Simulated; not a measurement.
**What DFT gives for SiO₂**

```
Si O
1.0
     4.69834    0.00000    0.00000
     0.00000    5.51662    0.00000
    -1.53010    0.00000    4.75584
Si O
4 8
Direct
  0.00000 0.50000 0.00000
  0.53662 0.50000 0.53762
  0.95079 0.00000 0.21653
  0.54481 0.00000 0.55830
  0.30313 0.00000 0.25680
  0.46696 0.74682 0.68687
  0.46696 0.25318 0.68687
  0.90747 0.50000 0.65132
  0.82996 0.25443 0.05792
  0.82996 0.74557 0.05792
  0.87559 0.00000 0.51469
  0.35985 0.50000 0.19218
```

Level: r2SCAN, no spin polarisation; 500 eV; 5×4×5 Γ-centred mesh; fermi-dirac occupations (width 0.1 eV); the program, fixed geometry.

**Charges.** Bader charges in e: Si +3.33, O -1.69 to -1.65. In the mean Si gives up most and O takes most.
**Forces.** The largest is on O9 (and as large on other atoms): 3.55 eV/Å, components (2.04, -0.24, 2.90). It makes 56° with the line to a nearest neighbour, Si3 at 1.63 Å.
**Band edges.** Within 0.7 eV of the edges, the states project mainly on O p (94 %) below the gap and on Si s (47 %), O s (24 %) and Si p (15 %) above it.
**Electronic structure.** The gap is 4.60 eV, indirect (the least direct gap found is 5.17 eV).
**Formation energy.** -2.60 eV an atom against the elements' usual phases (free molecules for gases, crystals otherwise, with no correction for O₂ or N₂), so it is bound against them; other compounds may still compete. Relaxing would lower it.
**Stress.** The pressure is 8.6 GPa (compression positive), so with the atoms held at these fractions the cell would first expand; the forces are large, so a full relaxation may end otherwise. The principal stresses 0.5, 1.1, 24.1 GPa differ, so its shape would change too.

Origin: a database entry at a rescaled volume. Caveats: forces this large suggest misplaced atoms in the database entry; atoms or cell far from equilibrium.

Run time: the run behind this (12 atoms in its input) needed 3.1 min on one thread (processor not recorded). The program was a development build.
